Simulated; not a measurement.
**KCdF$_{3}$: the gap against volume**

KCdF$_{3}$, Pm-3m, a = 4.459 Å. The structure is a Materials Project entry; whether it is the stable form wasn't checked. The program: PBE, PAW, 420 eV, Γ-centred 6×6×6 mesh on 5 atoms, Gaussian smearing 0.02 eV; no spin polarisation. Symmetry fixes shape and atoms, so the cell is only scaled; x = ln(V/V0) with V0 = 17.733 Å³/atom. The gap is read at the mesh points alone.

| x | gap y (eV) |
| --- | --- |
| -0.1278 | 3.142 |
| -0.0943 | 3.137 |
| -0.0619 | 3.126 |
| -0.0305 | 3.110 |
| 0.0000 | ? |
| 0.0296 | 3.061 |
| 0.0583 | 3.031 |
| 0.0953 | 2.984 |

**Question.** Fit a straight line to the other rows, give the volume deformation potential of the gap and its pressure coefficient, and predict the missing gap. B0 = 54.9 GPa.

**Answer.** Means x = -0.01876, y = 3.0844; Σ(Δx)² = 0.04088, ΣΔxΔy = -0.02905; the slope is their ratio. y = 3.0711 − 0.71053 x. The slope is the deformation potential a = dE_g/d ln V = -0.71 eV, and dE_g/dP = −a/B0 = 12.9 meV/GPa. With a term in x² added, the coefficient of x becomes -0.8046, 13 % more, which shows how far this figure hangs on the form. At x = 0.0000 the fit asked for gives 3.071 eV. The run gave 3.088 eV, so the fit is 0.017 eV too low, within twice the rms miss on the fitted rows (0.014 eV): the form describes this series only roughly.

Semilocal functionals give gaps under the measured ones; changes of the gap mostly carry over better.

Symmetry holds off the tilts and polar distortions that many cubic perovskites undergo.

Wall-clock times with 5 atoms in the input, where recorded: PBE single point (7 runs), 1.6 to 1.8 s each; PBE cell relaxation, 12 s. They ran on one thread of Intel Xeon Platinum 8488C (Sapphire Rapids). Launch command: `dft run input.yaml --threads 1 --pin off --max-ram 2560MiB --backend cpu --events-out ev --progress --plain --runs-dir out`. Each time covers all that its run computed. The hosts were shared, so the times are rough. The program was a development build.
